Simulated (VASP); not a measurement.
The system is LaNiC2.

```
CELL_PARAMETERS angstrom
3.99680 0.00000 0.00000
0.00000 2.26940 3.05973
0.00000 -2.26940 3.05973
ATOMIC_POSITIONS crystal
La 0.00000 0.00054 0.00054
Ni 0.50000 0.61158 0.61158
C 0.50000 0.45108 0.15180
C 0.50000 0.15180 0.45108
```

The cell is a database's computed one.

* Program: VASP 6.6.1
* Task: relaxation of cell and atoms
* Functional: LDA
* Potentials or basis: VASP PAW LDA potentials, release 64 (La, Ni, C)
* Cutoff: 600 eV
* k mesh: 10 × 10 × 10
* Occupations: methfessel-paxton, width 0.1 eV
* Spin: no spin polarisation

At the start: pressure -7.3 GPa; volume 13.88 Å³/atom.

Task: How do energy, volume and symmetry change on relaxing?

Result: Over 12 steps the energy falls by 16.9 meV/atom and the volume is 13.18 Å³/atom (-5.0 %); space group Amm2 (No. 38, to 0.05 Å).

Step by step:
| step | energy change (eV) | largest force (eV/Å) | pressure (GPa) | volume (Å³) |
| --- | --- | --- | --- | --- |
| 1 | 0.0000 | 0.0962 | -7.26 | 55.51 |
| 2 | 0.0151 | 1.6899 | 9.66 | 50.60 |
| 3 | -0.0583 | 0.7525 | -0.09 | 53.11 |
| 4 | -0.0146 | 1.7785 | 1.14 | 51.81 |
| 5 | -0.0666 | 0.0490 | 0.04 | 52.75 |
| 6 | -0.0674 | 0.0283 | -0.03 | 52.75 |
| 7 | -0.0675 | 0.0440 | -0.13 | 52.75 |
| 8 | -0.0676 | 0.0361 | 0.11 | 52.68 |
| 9 | -0.0676 | 0.0269 | 0.11 | 52.70 |
| 10 | -0.0676 | 0.0597 | -0.02 | 52.72 |
| 11 | -0.0676 | 0.0139 | 0.05 | 52.71 |
| 12 | -0.0677 | 0.0046 | -0.02 | 52.73 |

Final structure:
```xyz
4
Lattice="3.9237 0.0000 0.0000 0.0000 2.2468 2.9908 0.0000 -2.2468 2.9908" Properties=species:S:1:pos:R:3 pbc="T T T"
La    0.0000    0.0000    0.0042
Ni    1.9619    0.0000    3.6618
C     1.9619    0.6781    1.8008
C     1.9619   -0.6781    1.8008
```

Run time: the LDA cell relaxation behind this (4 atoms in its input) took 6.9 min on 2 MPI ranks of Intel Xeon 6975P-C (Granite Rapids). The command was `mpirun -np 2 vasp_std > vasp.out`. The host was shared with other jobs.
